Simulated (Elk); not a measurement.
## Ca: levels along high-symmetry lines

```xyz
2
Lattice="1.9560 -3.4327 0.0000 1.9560 3.4327 0.0000 0.0000 0.0000 6.4802" Properties=species:S:1:pos:R:3 pbc="T T T"
Ca    1.9560   -2.3330    1.6201
Ca    1.9560    2.3330    4.8602
```

Atoms are numbered in the order listed.

The conventional cell has a = 3.912 Å, b = 6.865 Å, c = 6.480 Å, α = 90.00°, β = 90.00°, γ = 90.00°. Ca (atom 1) is surrounded by 12 Ca at 3.91 to 3.98 Å.

The cell is the one relaxed in the Materials Project (mp-1064227), not relaxed further here; entries there can be hypothetical.

All numbers below come from DFT, PBE, all-electron APW+lo, Dirac cores, scalar-relativistic bands in Elk 11.2.3 with local patches.

Numerical set-up: a Γ-centred 9×9×5 k mesh, Fermi–Dirac smearing of 0.0816 eV, R·Kmax = 8 on the mean sphere radius, lmax = 10, no spin polarisation; local orbitals for empty d or f shells were added to the species files; no run of a second program bears this one out, and levels, gaps and moments can depend on Elk's basis and start.

Points in fractions of the reciprocal vectors of this cell: Γ (0, 0, 0), Y (-0.5, 0.5, 0), C0 (-0.331, 0.669, 0), Σ0 (0.331, 0.331, 0), Z (0, 0, 0.5), A0 (0.331, 0.331, 0.5), E0 (-0.331, 0.669, 0.5), T (-0.5, 0.5, 0.5). The path runs Γ–Y–C0–Σ0–Γ–Z–A0–E0–T. Energies are in eV from the Fermi level; (×n) counts levels within 4 meV of each other, which need not be degenerate by symmetry.

(1) Metal or insulator at this level of theory?

(2) Tabulate bands 6 to 13, counted from the lowest band of the run, along the path.

## Answers

(1) No gap opens: metallic or semimetallic.

(2) 
| k (1/Å) | point | band 6 | band 7 | band 8 | band 9 | band 10 | band 11 | band 12 | band 13 |
| --- | --- | --- | --- | --- | --- | --- | --- | --- | --- |
| 0.00 | Γ | -23.04 | -23.04 | -23.03 | -4.01 | -1.04 | -0.25 | 2.18 | 2.20 |
| 0.12 |  | -23.05 | -23.04 | -23.04 | -3.94 | -0.98 | -0.24 | 2.01 | 2.30 |
| 0.24 |  | -23.06 | -23.04 | -23.04 | -3.75 | -0.79 | -0.21 | 1.75 | 2.22 |
| 0.37 |  | -23.06 | -23.05 | -23.04 | -3.43 | -0.50 | -0.16 | 1.40 | 2.00 |
| 0.49 |  | -23.07 | -23.05 | -23.05 | -3.01 | -0.15 | -0.08 | 1.00 | 1.78 |
| 0.61 |  | -23.08 | -23.05 | -23.05 | -2.49 | 0.03 | 0.17 | 0.53 | 1.67 |
| 0.73 |  | -23.08 | -23.06 | -23.06 | -1.90 | 0.00 | 0.16 | 0.35 | 1.42 |
| 0.85 |  | -23.08 | -23.07 | -23.06 | -1.30 | -0.57 | 0.26 | 0.42 | 1.24 |
| 0.92 | Y | -23.08 | -23.07 | -23.06 | -1.11 | -0.75 | 0.28 | 0.42 | 1.21 |
| 0.98 |  | -23.08 | -23.07 | -23.06 | -1.10 | -0.74 | 0.28 | 0.42 | 1.22 |
| 1.10 |  | -23.09 | -23.07 | -23.06 | -0.99 | -0.68 | 0.34 | 0.42 | 1.23 |
| 1.22 |  | -23.09 | -23.08 | -23.07 | -0.80 | -0.56 | 0.37 | 0.43 | 1.26 |
| 1.34 |  | -23.09 | -23.08 | -23.08 | -0.53 | -0.40 | 0.18 | 0.55 | 1.30 |
| 1.46 | C0 | -23.10 | -23.08 | -23.07 | -0.24 | -0.24 | -0.19 | 0.59 | 1.36 |
| 1.58 |  | -23.09 | -23.09 | -23.07 | -0.55 | -0.38 | 0.16 | 0.51 | 1.40 |
| 1.71 |  | -23.10 | -23.08 | -23.06 | -0.82 | -0.52 | 0.34 | 0.37 | 1.40 |
| 1.83 |  | -23.09 | -23.07 | -23.06 | -1.01 | -0.62 | 0.27 | 0.38 | 1.40 |
| 1.95 |  | -23.09 | -23.06 | -23.06 | -1.10 | -0.66 | 0.22 | 0.38 | 1.40 |
| 2.08 |  | -23.09 | -23.06 | -23.06 | -1.07 | -0.65 | 0.24 | 0.38 | 1.40 |
| 2.20 |  | -23.10 | -23.07 | -23.06 | -0.93 | -0.57 | 0.31 | 0.37 | 1.40 |
| 2.32 |  | -23.09 | -23.08 | -23.07 | -0.69 | -0.45 | 0.28 | 0.44 | 1.40 |
| 2.45 |  | -23.10 | -23.09 | -23.07 | -0.39 | -0.29 | 0.00 | 0.56 | 1.39 |
| 2.51 | Σ0 | -23.10 | -23.08 | -23.07 | -0.24 | -0.24 | -0.19 | 0.59 | 1.36 |
| 2.57 |  | -23.10 | -23.09 | -23.07 | -0.50 | -0.10 | -0.09 | 0.56 | 1.41 |
| 2.70 |  | -23.10 | -23.09 | -23.06 | -1.13 | 0.14 | 0.17 | 0.40 | 1.53 |
| 2.82 |  | -23.09 | -23.08 | -23.05 | -1.79 | 0.21 | 0.32 | 0.43 | 1.62 |
| 2.95 |  | -23.08 | -23.07 | -23.05 | -2.41 | 0.05 | 0.22 | 0.75 | 1.55 |
| 3.07 |  | -23.07 | -23.06 | -23.04 | -2.96 | -0.11 | -0.07 | 1.11 | 1.72 |
| 3.20 |  | -23.07 | -23.05 | -23.04 | -3.40 | -0.47 | -0.16 | 1.48 | 1.99 |
| 3.32 |  | -23.06 | -23.05 | -23.04 | -3.73 | -0.78 | -0.21 | 1.82 | 2.25 |
| 3.45 |  | -23.05 | -23.04 | -23.03 | -3.94 | -0.98 | -0.24 | 2.08 | 2.24 |
| 3.57 | Γ | -23.04 | -23.04 | -23.03 | -4.01 | -1.04 | -0.25 | 2.18 | 2.20 |
| 3.70 |  | -23.04 | -23.04 | -23.04 | -3.94 | -1.39 | 0.06 | 2.14 | 2.17 |
| 3.82 |  | -23.05 | -23.04 | -23.04 | -3.75 | -1.95 | 0.52 | 1.97 | 2.15 |
| 3.94 |  | -23.05 | -23.05 | -23.05 | -3.44 | -2.52 | 0.96 | 1.70 | 2.16 |
| 4.06 | Z | -23.05 | -23.05 | -23.05 | -3.02 | -3.02 | 1.36 | 1.36 | 2.21 |
| 4.18 |  | -23.05 | -23.05 | -23.05 | -2.96 | -2.96 | 1.36 | 1.36 | 2.21 |
| 4.31 |  | -23.06 | -23.05 | -23.05 | -2.77 | -2.77 | 1.36 | 1.36 | 2.02 |
| 4.43 |  | -23.07 | -23.06 | -23.06 | -2.47 | -2.47 | 1.31 | 1.31 | 1.79 |
| 4.56 |  | -23.08 | -23.06 | -23.06 | -2.06 | -2.06 | 1.16 | 1.16 | 1.63 |
| 4.69 |  | -23.08 | -23.06 | -23.06 | -1.58 | -1.58 | 0.92 | 0.92 | 1.50 |
| 4.81 |  | -23.09 | -23.06 | -23.06 | -1.04 | -1.04 | 0.69 | 0.69 | 1.30 |
| 4.94 |  | -23.10 | -23.06 | -23.06 | -0.49 | -0.49 | 0.50 | 0.50 | 0.99 |
| 5.06 |  | -23.11 | -23.06 | -23.06 | 0.02 | 0.02 | 0.37 | 0.37 | 0.61 |
| 5.12 | A0 | -23.12 | -23.06 | -23.06 | 0.15 | 0.15 | 0.36 | 0.36 | 0.50 |
| 5.19 |  | -23.11 | -23.06 | -23.06 | 0.07 | 0.07 | 0.30 | 0.30 | 0.63 |
| 5.31 |  | -23.10 | -23.06 | -23.06 | -0.22 | -0.22 | 0.19 | 0.19 | 1.01 |
| 5.43 |  | -23.09 | -23.06 | -23.06 | -0.47 | -0.47 | 0.13 | 0.13 | 1.29 |
| 5.56 |  | -23.08 | -23.07 | -23.07 | -0.62 | -0.62 | 0.09 | 0.09 | 1.43 |
| 5.68 |  | -23.08 | -23.07 | -23.07 | -0.65 | -0.65 | 0.08 | 0.08 | 1.45 |
| 5.80 |  | -23.08 | -23.06 | -23.06 | -0.56 | -0.56 | 0.11 | 0.11 | 1.37 |
| 5.93 |  | -23.10 | -23.06 | -23.06 | -0.35 | -0.35 | 0.15 | 0.15 | 1.17 |
| 6.05 |  | -23.11 | -23.06 | -23.06 | -0.07 | -0.07 | 0.24 | 0.24 | 0.83 |
| 6.18 | E0 | -23.12 | -23.06 | -23.06 | 0.15 | 0.15 | 0.36 | 0.36 | 0.50 |
| 6.30 |  | -23.11 | -23.06 | -23.06 | -0.05 | -0.05 | 0.21 | 0.21 | 0.82 |
| 6.42 |  | -23.09 | -23.06 | -23.06 | -0.35 | -0.35 | 0.14 | 0.14 | 1.13 |
| 6.54 |  | -23.08 | -23.06 | -23.06 | -0.57 | -0.57 | 0.10 | 0.10 | 1.30 |
| 6.66 |  | -23.07 | -23.07 | -23.07 | -0.69 | -0.69 | 0.08 | 0.08 | 1.37 |
| 6.72 | T | -23.07 | -23.07 | -23.07 | -0.70 | -0.70 | 0.08 | 0.08 | 1.38 |

Cost: the Elk run behind this (2 atoms in its input) needed 1.9 min on one thread of Arm Neoverse V2. The command was `OMP_NUM_THREADS=1 elk`. The host was shared, so the time is rough.
